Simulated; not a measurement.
Response of RbCl to small distortions

```yaml
crystal:
  lattice:
    - [3.74200, 0.00000, 0.00000]
    - [0.00000, 3.74200, 0.00000]
    - [0.00000, 0.00000, 3.74200]
  atoms:
    - { symbol: Rb, position: [0.00000, 0.00000, 0.00000] }
    - { symbol: Cl, position: [0.50000, 0.50000, 0.50000] }
```

Atoms are numbered in the order listed.

The cell comes from COD entry 1011313, which wasn't checked; take it as a given geometry.

The calculation used DFT, PBE, all-electron PAW with datasets made for the crystal, scalar-relativistic.

The runs use a Γ-centred 7×7×7 k mesh, Fermi–Dirac smearing of 0.02 eV, cutoff 240 eV (chosen by the program for this cell), no spin polarisation.

The unchanged cell is at 5.46 GPa, so energy changes include a term −P ΔV where the volume moves.

Semilocal functionals give too small gaps.

x, y and z are the Cartesian axes of the cell as listed; fractional coordinates follow a strain, and an engineering shear is twice the off-diagonal strain component.

Vzz stands for the principal value of largest size of the field-gradient tensor, whatever its axis.

No spin–orbit coupling: at heavy atoms the gradients can be off by tens of per cent for that reason.

With x and y strained by +1.5 %, z held: energy change -24 meV/atom; stress change (xx, yy, zz, yz, xz, xy) -1.34, -1.34, -0.74, 0.00, 0.00, 0.00 GPa, compression positive; Vzz in 10²¹ V/m²: Rb1 0 → 0.48 (η = 0.00), Cl2 0 → -0.33 (η = 0.00); gap on the k mesh 5.78 → 5.55 eV.

Question: With this change (atom 2 (Cl) moved by (0.0693, 0.0693, 0.0693) Å), what becomes of the energy and stress and forces and field gradients and gap?

Answer: Energy change +7 meV/atom; stress change (xx, yy, zz, yz, xz, xy) 0.17, 0.17, 0.17, 0.13, 0.13, 0.13 GPa, compression positive; change of the force on Cl2 (-0.139, -0.139, -0.139) eV/Å; Vzz in 10²¹ V/m²: Rb1 0 → -0.14 (η = 0.00), Cl2 0 → -0.09 (η = 0.00); gap on the k mesh 5.78 → 5.78 eV.

Question: What force constant does this one finite step give for Cl2 along its displacement (all its periodic images move with it)?

Answer: k = −ΔF·u/|u|² = 2.00 eV/Å², so the force pulls the atom back.

Cost: 3 timed runs behind this (inputs of 2 atoms) needed 3.2 to 5.7 s of wall time each, on one thread of Arm Neoverse V2 (where recorded). Launch command of the longest: `dft run input.yaml --threads 1 --pin off --max-ram 2048MiB --backend cpu --events-out ev --progress --plain --runs-dir out`. Some hosts were shared, and the program was a development build.
